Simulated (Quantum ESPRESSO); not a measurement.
# TePd (P6_3/mmc) in Quantum ESPRESSO: equation of state

Aim: energy against volume of TePd in PBEsol, for its equilibrium volume and stiffness.

Everything below comes from runs of Quantum ESPRESSO 7.5. Logs are shortened: lines on timing, memory, paths and dates and some standing lists are left out, and cuts for length are marked.

### Step 1. Starting point

Symmetry: P6_3/mmc, No. 194, hexagonal system. Conventional cell: a = 4.152 Å, b = 4.152 Å, c = 5.672 Å, α = 90.00°, β = 90.00°, γ = 120.00°. Around Te (site symmetry -6m2) lie 6 Pd at 2.79 Å. Around Pd (site symmetry -3m) lie 6 Te at 2.79 Å and 2 Pd at 2.84 Å.

### Step 2. Single point, PBEsol, 19.90 Å³/atom

The input, pw.in:

```
&CONTROL
  calculation = 'scf'
  prefix = 'pwscf'
  outdir = './tmp'
  pseudo_dir = './pseudo'
  tstress = .true.
  disk_io = 'nowf'
/
&SYSTEM
  ibrav = 0
  nat = 4
  ntyp = 2
  ecutwfc = 45
  ecutrho = 360
  nbnd = 31
  occupations = 'smearing'
  smearing = 'fd'
  degauss = 0.00367493
/
&ELECTRONS
  conv_thr = 8d-10
  electron_maxstep = 120
  mixing_beta = 0.5
/
ATOMIC_SPECIES
Te   127.6000 te_pbesol_v1.uspp.F.UPF
Pd   106.4200 pd_pbesol_v1.4.uspp.F.UPF
CELL_PARAMETERS angstrom
   4.0673394820    0.0000000000    0.0000000000
  -2.0336697410    3.5224193173    0.0000000000
   0.0000000000    0.0000000000    5.5561144500
ATOMIC_POSITIONS crystal
Te     0.6666666667    0.3333333333    0.7500000000
Te     0.3333333333    0.6666666667    0.2500000000
Pd     0.0000000000    0.0000000000    0.5000000000
Pd     0.0000000000    0.0000000000    0.0000000000
K_POINTS automatic
7 7 5 0 0 0
```

Potentials or basis: GBRV 1.5 PBEsol.

Command:

```console
> OMP_NUM_THREADS=1 mpirun -n 2 pw.x -nk 2 -in pw.in > pw.out
```

pw.out:

```text
This program is part of the open-source Quantum ESPRESSO suite
     for quantum simulation of materials; please cite
[... 13 lines left out ...]
     --------------------
     sticks:   dense  smooth     PW     G-vecs:    dense   smooth      PW
     Sum        1483     745    211                61953    21909    3451

     Using Slab Decomposition

     bravais-lattice index     =            0
     lattice parameter (alat)  =       7.6862  a.u.
     unit-cell volume          =     537.1793 (a.u.)^3
     number of atoms/cell      =            4
     number of atomic types    =            2
     number of electrons       =        44.00
     number of Kohn-Sham states=           31
     kinetic-energy cutoff     =      45.0000  Ry
     charge density cutoff     =     360.0000  Ry
     scf convergence threshold =      8.0E-10
     mixing beta               =       0.5000
     number of iterations used =            8  plain     mixing
     Exchange-correlation= SLA  PW   PSX  PSC
                           (   1   4  10   8   0   0   0)

     celldm(1)=   7.686158  celldm(2)=   0.000000  celldm(3)=   0.000000
     celldm(4)=   0.000000  celldm(5)=   0.000000  celldm(6)=   0.000000

     crystal axes: (cart. coord. in units of alat)
               a(1) = (   1.000000   0.000000   0.000000 )
               a(2) = (  -0.500000   0.866025   0.000000 )
               a(3) = (   0.000000   0.000000   1.366032 )

     reciprocal axes: (cart. coord. in units 2 pi/alat)
               b(1) = (  1.000000  0.577350 -0.000000 )
               b(2) = (  0.000000  1.154701  0.000000 )
               b(3) = (  0.000000 -0.000000  0.732047 )

     PseudoPot. # 1 for Te read from file:
     te_pbesol_v1.uspp.F.UPF
     Pseudo is Ultrasoft + core correction, Zval =  6.0
     Generated by new atomic code, or converted to UPF format
     Using radial grid of  891 points,  5 beta functions with:
                l(1) =   0
                l(2) =   0
                l(3) =   1
                l(4) =   1
                l(5) =   2
     Q(r) pseudized with  6 coefficients,  rinner =    1.800   1.800   1.800
                                                       1.800   1.800

     PseudoPot. # 2 for Pd read from file:
     pd_pbesol_v1.4.uspp.F.UPF
     Pseudo is Ultrasoft + core correction, Zval = 16.0
     Generated by new atomic code, or converted to UPF format
     Using radial grid of  887 points,  6 beta functions with:
                l(1) =   0
                l(2) =   0
                l(3) =   1
                l(4) =   1
                l(5) =   2
                l(6) =   2
     Q(r) pseudized with  8 coefficients,  rinner =    1.130   1.130   1.130
                                                       1.130   1.130

     atomic species   valence    mass     pseudopotential
     Te                6.00   127.60000     Te( 1.00)
     Pd               16.00   106.42000     Pd( 1.00)

     24 Sym. Ops., with inversion, found (12 have fractional translation)

   Cartesian axes

     site n.     atom                  positions (alat units)
         1        Te     tau(   1) = (   0.5000000   0.2886751   1.0245237  )
         2        Te     tau(   2) = (  -0.0000000   0.5773503   0.3415079  )
         3        Pd     tau(   3) = (   0.0000000   0.0000000   0.6830158  )
         4        Pd     tau(   4) = (   0.0000000   0.0000000   0.0000000  )

     number of k points=    24  Fermi-Dirac smearing, width (Ry)=  0.0037
                       cart. coord. in units 2pi/alat
        k(    1) = (   0.0000000   0.0000000   0.0000000), wk =   0.0081633
        k(    2) = (   0.0000000   0.0000000   0.1464095), wk =   0.0163265
        k(    3) = (   0.0000000   0.0000000   0.2928190), wk =   0.0163265
        k(    4) = (   0.0000000   0.1649572   0.0000000), wk =   0.0489796
        k(    5) = (   0.0000000   0.1649572   0.1464095), wk =   0.0979592
        k(    6) = (   0.0000000   0.1649572   0.2928190), wk =   0.0979592
[... 16 lines left out ...]
        k(   23) = (   0.2857143   0.4948717   0.1464095), wk =   0.0979592
        k(   24) = (   0.2857143   0.4948717   0.2928190), wk =   0.0979592

     Dense  grid:    61953 G-vectors     FFT dimensions: (  48,  48,  64)

     Smooth grid:    21909 G-vectors     FFT dimensions: (  36,  36,  48)

     Initial potential from superposition of free atoms

     starting charge      42.9996, renormalised to      44.0000

     negative rho (up, down):  1.450E-01 0.000E+00
     Starting wfcs are   32 randomized atomic wfcs

     Self-consistent Calculation

     iteration #  1     ecut=    45.00 Ry     beta= 0.50
     Davidson diagonalization with overlap
     ethr =  1.00E-02,  avg # of iterations =  5.6

     negative rho (up, down):  1.440E-01 0.000E+00

     total energy              =    -448.10353760 Ry
     estimated scf accuracy    <       4.33070870 Ry

     iteration #  2     ecut=    45.00 Ry     beta= 0.50
     Davidson diagonalization with overlap
     ethr =  9.84E-03,  avg # of iterations =  2.0

     negative rho (up, down):  1.473E-01 0.000E+00

     total energy              =    -449.72702091 Ry
     estimated scf accuracy    <       4.41478927 Ry

     iteration #  3     ecut=    45.00 Ry     beta= 0.50
     Davidson diagonalization with overlap
     ethr =  9.84E-03,  avg # of iterations =  2.0

     negative rho (up, down):  1.484E-01 0.000E+00

     total energy              =    -450.19837251 Ry
     estimated scf accuracy    <       0.13495379 Ry

     iteration #  4     ecut=    45.00 Ry     beta= 0.50
     Davidson diagonalization with overlap
     ethr =  3.07E-04,  avg # of iterations =  2.2

     negative rho (up, down):  1.490E-01 0.000E+00

     total energy              =    -450.23699034 Ry
     estimated scf accuracy    <       0.02019465 Ry

     iteration #  5     ecut=    45.00 Ry     beta= 0.50
     Davidson diagonalization with overlap
     ethr =  4.59E-05,  avg # of iterations =  1.7

     negative rho (up, down):  1.495E-01 0.000E+00

     total energy              =    -450.23982149 Ry
     estimated scf accuracy    <       0.00022259 Ry
[... 19 lines left out ...]
     iteration #  8     ecut=    45.00 Ry     beta= 0.50
     Davidson diagonalization with overlap
     ethr =  6.74E-09,  avg # of iterations =  1.8

     negative rho (up, down):  1.496E-01 0.000E+00

     total energy              =    -450.23990364 Ry
     estimated scf accuracy    <       0.00000002 Ry

     iteration #  9     ecut=    45.00 Ry     beta= 0.50
     Davidson diagonalization with overlap
     ethr =  3.90E-11,  avg # of iterations =  4.5

     negative rho (up, down):  1.496E-01 0.000E+00

     total energy              =    -450.23990366 Ry
     estimated scf accuracy    <          7.2E-09 Ry

     iteration # 10     ecut=    45.00 Ry     beta= 0.50
     Davidson diagonalization with overlap
     ethr =  1.63E-11,  avg # of iterations =  2.0

     negative rho (up, down):  1.496E-01 0.000E+00

     total energy              =    -450.23990366 Ry
     estimated scf accuracy    <          1.3E-09 Ry

     iteration # 11     ecut=    45.00 Ry     beta= 0.50
     Davidson diagonalization with overlap
     ethr =  3.02E-12,  avg # of iterations =  2.0

     negative rho (up, down):  1.496E-01 0.000E+00

     End of self-consistent calculation

          k = 0.0000 0.0000 0.0000 (  2705 PWs)   bands (ev):

   -37.2528 -37.1897 -37.1897 -37.1694 -37.1694 -37.0483  -0.5860   2.1111
     6.4023   7.5404   7.5404   8.5083   9.3848   9.3848   9.8816   9.8816
    11.1121  11.1121  12.2739  12.2739  13.1928  14.0154  15.4074  15.4074
    15.5556  17.2553  18.5704  18.5704  22.0931  22.0931  22.4885

          k = 0.0000 0.0000 0.1464 (  2741 PWs)   bands (ev):

   -37.2335 -37.1878 -37.1878 -37.1714 -37.1714 -37.0680  -0.4168   1.6670
     7.0347   7.6887   7.6887   8.6898   9.4981   9.4981   9.5108   9.5108
    10.7538  10.7538  12.6073  12.9287  12.9287  13.1006  15.2662  15.2662
    16.1421  18.0047  18.6686  18.6686  21.0573  21.0573  21.9070

          k = 0.0000 0.0000 0.2928 (  2752 PWs)   bands (ev):

   -37.1827 -37.1827 -37.1827 -37.1765 -37.1765 -37.1195   0.0742   0.8260
     8.1193   8.1193   8.2997   8.7786   8.7786   8.9646   9.8146   9.8146
    10.2638  10.2638  11.7003  11.7723  13.9585  13.9585  14.7952  14.7952
    17.3450  18.4919  19.0306  19.0306  19.8123  19.8123  20.7117

          k = 0.0000 0.1650 0.0000 (  2726 PWs)   bands (ev):

   -37.2527 -37.1905 -37.1899 -37.1700 -37.1695 -37.0482  -0.3816   2.0285
     6.6698   7.6084   7.7348   8.4255   9.0818   9.2835   9.6124   9.9708
    11.0683  11.1081  11.3848  12.0520  13.0536  14.1703  14.3176  15.2938
    16.7713  18.3377  18.8576  19.5143  20.1097  20.7140  21.0574

          k = 0.0000 0.1650 0.1464 (  2723 PWs)   bands (ev):

   -37.2334 -37.1885 -37.1880 -37.1720 -37.1715 -37.0679  -0.2212   1.6672
     6.9588   7.7502   8.0995   8.6079   8.9202   9.2530   9.4934   9.7699
    10.6795  10.7351  12.0309  12.5970  12.6877  13.4610  14.3536  15.0925
    17.1586  18.2649  19.0502  19.5069  19.7480  20.6930  21.7808

          k = 0.0000 0.1650 0.2928 (  2749 PWs)   bands (ev):

   -37.1834 -37.1829 -37.1826 -37.1771 -37.1766 -37.1194   0.2405   0.9315
     7.5216   8.1579   8.2079   8.7595   8.9084   9.0568   9.7522   9.8745
    10.2073  10.2701  11.8546  12.1943  13.1381  13.6631  13.9217  14.5191
    17.8495  18.2369  18.8713  19.7194  19.7663  20.2347  21.6087

          k = 0.0000 0.3299 0.0000 (  2734 PWs)   bands (ev):

   -37.2523 -37.1921 -37.1904 -37.1713 -37.1698 -37.0481   0.1780   1.8154
     7.4052   7.5139   7.7289   8.2916   8.7472   9.1579   9.2333  10.1844
    10.5922  10.9955  11.1027  11.3194  12.4677  12.9129  14.5456  15.5166
    17.0103  18.7404  18.7506  19.2283  20.2100  21.5283  21.9616
[... 87 lines left out ...]
   -37.2327 -37.1914 -37.1893 -37.1743 -37.1724 -37.0676   1.2173   1.3590
     6.4377   7.4645   8.1678   8.1751   8.9549   9.5004   9.5077  10.2094
    10.3476  10.7600  10.8723  10.9619  11.2295  13.0085  13.3500  14.6979
    17.6376  18.0306  18.5774  21.2489  21.5793  22.7698  22.9921

          k = 0.1429 0.5774 0.2928 (  2738 PWs)   bands (ev):

   -37.1861 -37.1841 -37.1820 -37.1796 -37.1776 -37.1190   1.2913   1.3475
     6.6484   7.0328   8.2164   8.3167   8.8633   9.1666   9.8539  10.2433
    10.3635  10.5182  10.6378  10.7028  11.7137  12.4400  14.3430  15.3934
    16.9725  17.9261  20.1069  20.4250  20.5664  22.7145  23.6224

          k = 0.2857 0.4949 0.0000 (  2732 PWs)   bands (ev):

   -37.2520 -37.1929 -37.1919 -37.1718 -37.1710 -37.0479   1.1580   1.4750
     6.5507   7.4629   7.4752   8.6408   8.6945   9.2480   9.9487  10.1775
    10.5413  10.9137  10.9897  11.0565  11.7518  12.9147  13.0935  13.1828
    16.5715  19.2346  20.0968  21.1682  21.6499  22.2779  23.9936

          k = 0.2857 0.4949 0.1464 (  2723 PWs)   bands (ev):

   -37.2327 -37.1909 -37.1899 -37.1739 -37.1730 -37.0676   1.2013   1.4600
     6.7262   7.3576   7.4795   8.5646   8.6586   9.4251   9.6980  10.2224
    10.3444  10.8839  10.8859  11.1028  11.4393  12.1947  13.6297  14.3586
    17.3298  19.3002  20.2078  20.2778  21.0066  22.4013  22.8263

          k = 0.2857 0.4949 0.2928 (  2743 PWs)   bands (ev):

   -37.1857 -37.1847 -37.1820 -37.1791 -37.1783 -37.1190   1.3036   1.4039
     7.0046   7.1484   7.7490   8.3333   8.7170   9.0288   9.8426  10.1884
    10.2793  10.5216  10.7931  10.9600  11.3618  11.6965  14.9438  15.6121
    18.5952  18.6259  19.5118  19.8257  21.1392  21.3700  22.3360

     the Fermi energy is    13.5260 ev

!    total energy              =    -450.23990366 Ry
     estimated scf accuracy    <          7.5E-12 Ry
     smearing contrib. (-TS)   =      -0.00127424 Ry
     internal energy E=F+TS    =    -450.23862942 Ry

     The total energy is F=E-TS. E is the sum of the following terms:
     one-electron contribution =    -186.66869299 Ry
     hartree contribution      =     122.31048857 Ry
     xc contribution           =     -91.40763152 Ry
     ewald contribution        =    -294.47279348 Ry

     convergence has been achieved in  11 iterations

     Computing stress (Cartesian axis) and pressure

     negative rho (up, down):  1.496E-01 0.000E+00
          total   stress  (Ry/bohr**3)                   (kbar)     P=       90.83
   0.00065212  -0.00000000  -0.00000000           95.93       -0.00       -0.00
  -0.00000000   0.00065212   0.00000000           -0.00       95.93        0.00
  -0.00000000   0.00000000   0.00054804           -0.00        0.00       80.62

=------------------------------------------------------------------------------=
   JOB DONE.
=------------------------------------------------------------------------------=
```

Run time: 28 s. Hardware: 2 MPI ranks of Intel Xeon at 2.70GHz, shared host; peak memory 0.38 GiB.

Results:

```
Free energy            : -6125.8260 eV
Pressure               : 9.1 GPa
Band gap on the k mesh : none (metal or under the smearing width)
```

### Step 3. Single point, PBEsol, 20.32 Å³/atom

Changes to pw.in since step 2:

```diff
@@ -28,5 +28,5 @@
 CELL_PARAMETERS angstrom
-   4.0673394820    0.0000000000    0.0000000000
-  -2.0336697410    3.5224193173    0.0000000000
-   0.0000000000    0.0000000000    5.5561144500
+   4.0959836615    0.0000000000    0.0000000000
+  -2.0479918308    3.5472259044    0.0000000000
+   0.0000000000    0.0000000000    5.5952433058
 ATOMIC_POSITIONS crystal
```

Potentials or basis: GBRV 1.5 PBEsol.

Command:

```console
> OMP_NUM_THREADS=1 mpirun -n 2 pw.x -nk 2 -in pw.in > pw.out
```

It took 26 s on 2 MPI ranks of Intel Xeon at 2.70GHz, shared host; peak memory 0.38 GiB.

It converged, with:

| Quantity | Value |
| --- | --- |
| Free energy | -6125.9059 eV |
| Pressure | 5.8 GPa |
| Band gap on the k mesh | none (metal or under the smearing width) |

### Step 4. Single point, PBEsol, 20.75 Å³/atom

Changes to pw.in since step 3:

```diff
@@ -28,5 +28,5 @@
 CELL_PARAMETERS angstrom
-   4.0959836615    0.0000000000    0.0000000000
-  -2.0479918308    3.5472259044    0.0000000000
-   0.0000000000    0.0000000000    5.5952433058
+   4.1242327174    0.0000000000    0.0000000000
+  -2.0621163587    3.5716903044    0.0000000000
+   0.0000000000    0.0000000000    5.6338324100
 ATOMIC_POSITIONS crystal
```

Command:

```console
> OMP_NUM_THREADS=1 mpirun -n 2 pw.x -nk 2 -in pw.in > pw.out
```

Run time: 27 s. Hardware: 2 MPI ranks of Intel Xeon at 2.70GHz, shared host; peak memory 0.38 GiB.

It converged, with:

```yaml
Free_energy: -6125.9534 eV
Pressure: 3.0 GPa
Band_gap_on_the_k_mesh: none (metal or under the smearing width)
```

### Step 5. Single point, PBEsol, 21.17 Å³/atom

Changes to pw.in since step 4:

```diff
@@ -28,5 +28,5 @@
 CELL_PARAMETERS angstrom
-   4.1242327174    0.0000000000    0.0000000000
-  -2.0621163587    3.5716903044    0.0000000000
-   0.0000000000    0.0000000000    5.6338324100
+   4.1521000000    0.0000000000    0.0000000000
+  -2.0760500000    3.5958240791    0.0000000000
+   0.0000000000    0.0000000000    5.6719000000
 ATOMIC_POSITIONS crystal
```

Command:

```console
> OMP_NUM_THREADS=1 mpirun -n 2 pw.x -nk 2 -in pw.in > pw.out
```

Wall time 30 s (2 MPI ranks of Intel Xeon at 2.70GHz, shared host); peak memory 0.38 GiB.

It converged, with:

```
Free energy            : -6125.9723 eV
Pressure               : 0.4 GPa
Band gap on the k mesh : none (metal or under the smearing width)
```

### Step 6. Single point, PBEsol, 21.59 Å³/atom

Changes to pw.in since step 5:

```diff
@@ -28,5 +28,5 @@
 CELL_PARAMETERS angstrom
-   4.1521000000    0.0000000000    0.0000000000
-  -2.0760500000    3.5958240791    0.0000000000
-   0.0000000000    0.0000000000    5.6719000000
+   4.1795981524    0.0000000000    0.0000000000
+  -2.0897990762    3.6196381776    0.0000000000
+   0.0000000000    0.0000000000    5.7094633464
 ATOMIC_POSITIONS crystal
```

Potentials or basis: GBRV 1.5 PBEsol.

Command:

```console
> OMP_NUM_THREADS=1 mpirun -n 2 pw.x -nk 2 -in pw.in > pw.out
```

Wall time 30 s (2 MPI ranks of Intel Xeon at 2.70GHz, shared host); peak memory 0.4 GiB.

Results (log left out):

```yaml
Free_energy: -6125.9659 eV
Pressure: -1.8 GPa
Band_gap_on_the_k_mesh: none (metal or under the smearing width)
```

### Step 7. Single point, PBEsol, 22.02 Å³/atom

Changes to pw.in since step 6:

```diff
@@ -28,5 +28,5 @@
 CELL_PARAMETERS angstrom
-   4.1795981524    0.0000000000    0.0000000000
-  -2.0897990762    3.6196381776    0.0000000000
-   0.0000000000    0.0000000000    5.7094633464
+   4.2067391606    0.0000000000    0.0000000000
+  -2.1033695803    3.6431429802    0.0000000000
+   0.0000000000    0.0000000000    5.7465388225
 ATOMIC_POSITIONS crystal
```

Command:

```console
> OMP_NUM_THREADS=1 mpirun -n 2 pw.x -nk 2 -in pw.in > pw.out
```

Run time: 43 s. Hardware: 2 MPI ranks of Intel Xeon at 2.70GHz, shared host; peak memory 0.4 GiB.

The run converged. Its results:

```yaml
Free_energy: -6125.9370 eV
Pressure: -3.8 GPa
Band_gap_on_the_k_mesh: none (metal or under the smearing width)
```

### Step 8. Single point, PBEsol, 22.44 Å³/atom

Changes to pw.in since step 7:

```diff
@@ -28,5 +28,5 @@
 CELL_PARAMETERS angstrom
-   4.2067391606    0.0000000000    0.0000000000
-  -2.1033695803    3.6431429802    0.0000000000
-   0.0000000000    0.0000000000    5.7465388225
+   4.2335344000    0.0000000000    0.0000000000
+  -2.1167672000    3.6663483382    0.0000000000
+   0.0000000000    0.0000000000    5.7831419675
 ATOMIC_POSITIONS crystal
```

Command:

```console
> OMP_NUM_THREADS=1 mpirun -n 2 pw.x -nk 2 -in pw.in > pw.out
```

Run time: 38 s. Hardware: 2 MPI ranks of Intel Xeon at 2.70GHz, shared host; peak memory 0.4 GiB.

The run converged. Its results:

| Quantity | Value |
| --- | --- |
| Free energy | -6125.8884 eV |
| Pressure | -5.6 GPa |
| Band gap on the k mesh | none (metal or under the smearing width) |

### Step 9. Equation of state, PBEsol

Potentials or basis: GBRV 1.5 PBEsol.

No new run: the results of the series are fitted here.

Results:

| Property | Result |
| --- | --- |
| Equilibrium volume | 21.27 Å³/atom |
| Bulk modulus at fixed shape and positions | 117 GPa |
| Pressure derivative of the bulk modulus | 5.2 |

Energy against volume, from the lowest point:
```tsv
volume (Å³/atom)	energy (meV/atom)
19.900	36.59
20.324	16.61
20.747	4.72
21.171	0.00
21.594	1.61
22.018	8.82
22.441	20.97
```

Caveat: the cell was scaled at fixed shape and fractional positions, which overstates the stiffness of a crystal with free parameters, most of all of layers and chains. The run has no spin-orbit coupling, so splittings on Te are missing.
